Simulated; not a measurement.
Runs of the program on KNi2S2. It takes space group I4/mmm (No. 139, tetragonal). Conventional cell: a = 3.791 Å, b = 3.791 Å, c = 12.829 Å, α = 90.00°, β = 90.00°, γ = 90.00°. Around Ni (site symmetry -4m2) lie 4 S at 2.36 Å and 4 Ni at 2.68 Å. K (site symmetry 4/mmm) is surrounded by 8 S at 3.23 Å. Around S (site symmetry 4mm) lie 4 Ni at 2.36 Å.

| task | level | cell | cutoff (eV) | smearing | points for each segment of the path | gap on the mesh (eV) | pressure (GPa) | moment (μB) | relaxed volume (Å³/atom) | largest force (eV/Å) |
| --- | --- | --- | --- | --- | --- | --- | --- | --- | --- | --- |
| band structure | RPBE | as given | 420 | fermi-dirac 0.05 eV | 14 | none | -0.3 | 2.63 | - | 1.08 |
| band structure | r2SCAN | as given | 500 | fermi-dirac 0.05 eV | 14 | none | (c) | (b) | - | 1.33 |
| relaxation of cell and atoms | PBE+D3(BJ) | relaxed | 420 | fermi-dirac 0.05 eV | - | - | 0.0 | 0.00 | 17.24 | - |
| relaxation of cell and atoms | PBEsol | relaxed | 420 | fermi-dirac 0.05 eV | - | - | 0.0 | 0.00 | 17.18 | - |
| single point | PBE | as given | 420 | gaussian 0.013 eV | - | none | -3.2 | 2.58 | - | 1.19 |
| relaxation of cell and atoms | RPBE | relaxed | 420 | fermi-dirac 0.05 eV | - | - | 0.0 | 1.74 | 19.71 | 0.01 |
| relaxation of cell and atoms | BLYP | relaxed | 420 | fermi-dirac 0.05 eV | - | - | 0.0 | 1.51 | (a) | - |
| single point | PBE | as given | 420 | gaussian 0.014 eV | - | none | -3.2 | 2.58 | - | 1.19 |

Alike in all rows: potentials or basis built-in PAW; spin collinear, ferromagnetic start; k mesh 10 × 10 × 10.

**Question.** Fill in the values left out.

**Answer.** (a) 20.01; (b) 2.99; (c) -4.4.

Caveats: the PAW data sets come from PBE, with cores solved anew for the run's functional, which leaves a small shift of forces and pressure (some runs); forces of over 1 eV/Å show positions far from the minimum, so gaps and moduli don't describe the material at rest (some runs); the plane-wave basis is chosen anew once the cell has moved, so the energies of steps on either side of that aren't comparable (some runs); the starting moments weren't kept (some runs); the magnetic or orbital state may not be the lowest (some runs).

A gap of «none» marks a metal or a gap under the smearing width.

Wall-clock times with 5 atoms in the input: PBE single point (2 runs), 16 to 18 s each; RPBE band structure, 44 s; r2SCAN band structure, 56 s; BLYP cell relaxation, 89 s; PBE+D3(BJ) cell relaxation, 2.1 min; PBEsol cell relaxation, 2.3 min; RPBE cell relaxation, 2.9 min. They ran on 2 threads of Intel Xeon 6975P-C (Granite Rapids) or Intel Xeon Platinum 8488C (Sapphire Rapids). Launch command: `dft run input.yaml --threads 2 --pin off --max-ram 5632MiB --backend cpu --events-out ev --progress --plain --runs-dir out`. The times give a sense of scale, and aren't a controlled comparison. The hosts were shared with other jobs. The program was a development build.
